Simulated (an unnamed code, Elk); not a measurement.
# What spin–orbit coupling does to the bands of SrTiO3

```
Sr Ti O
1.0
     3.90500    0.00000    0.00000
     0.00000    3.90500    0.00000
     0.00000    0.00000    3.90500
Sr Ti O
1 1 3
Cartesian
  0.0000 0.0000 0.0000
  1.9525 1.9525 1.9525
  0.0000 1.9525 1.9525
  1.9525 0.0000 1.9525
  1.9525 1.9525 0.0000
```

Atoms are numbered in the order listed.

The conventional cell has a = 3.905 Å, b = 3.905 Å, c = 3.905 Å, α = 90.00°, β = 90.00°, γ = 90.00°. Around Sr (atom 1) lie 12 O at 2.76 Å. Ti (atom 2) has 6 O at 1.95 Å as nearest neighbours. O (atom 3) has 2 Ti at 1.95 Å as nearest neighbours.

The cell is COD entry 7212245, as deposited and not checked against the literature; nothing was relaxed.

All numbers are computed: DFT, PBE, all-electron APW+lo, Dirac cores, scalar-relativistic bands (Elk 11.2.3 with local patches); DFT, PBE, all-electron APW+lo, Dirac cores, scalar-relativistic bands with second-variational spin-orbit coupling (Elk 11.2.3 with local patches).

Numerical set-up: a Γ-centred 6×6×6 k mesh, Fermi–Dirac smearing of 0.0544 eV, R·Kmax = 8 on the mean sphere radius, lmax = 10, no spin polarisation; local orbitals for empty d or f shells were added to the species files; the unnamed code's LAPW agrees with Elk's plain run of this crystal within 0.15 eV in the gap (where the two part, Elk's levels and gaps are left out).

Levels between -6 and 4 eV, each run counted from its own valence-band top. Scalar levels are listed once for both spins; with the coupling every spinor state is counted. Levels near the edges of the range can cross them.

(1) At Γ (0.000, 0.000, 0.000) the scalar-relativistic levels are -2.82 (×3), -1.17 (×3), -0.35 (×3), 1.88 (×3). What are they with spin–orbit coupling?

(2) At X (0.000, 0.500, 0.000) the scalar-relativistic levels are -4.33, -2.84 (×2), -2.47, -2.35 (×2), -1.97, -0.73 (×2), 2.04, 3.80 (×2). What are they with spin–orbit coupling?

(3) At R (0.500, 0.500, 0.500) the scalar-relativistic levels are -4.64, -4.17 (×2), -3.73 (×3), 0.00 (×3). What are they with spin–orbit coupling?

(4) Without the coupling the gap is 1.88 eV, indirect from R (0.5, 0.5, 0.5) to Γ. And with it?

Results:

(1) -2.88 (×2), -2.80 (×4), -1.19 (×4), -1.17 (×2), -0.40 (×2), -0.34 (×4), 1.86 (×4), 1.89 (×2).

(2) -4.33 (×2), -2.85 (×2), -2.84 (×2), -2.48 (×2), -2.38 (×2), -2.34 (×2), -1.98 (×2), -0.75 (×2), -0.72 (×2), 2.03 (×2), 3.78 (×2), 3.81 (×2).

(3) -4.64 (×2), -4.18 (×4), -3.80 (×2), -3.70 (×4), -0.02 (×2), 0.00 (×4).

(4) 1.86 eV, indirect from R (0.5, 0.5, 0.5) to Γ.

Wall times with 5 atoms in the input: unnamed code, 46 s, on 2 threads of Arm Neoverse V1. The hosts were shared, and the unnamed code was a development build.
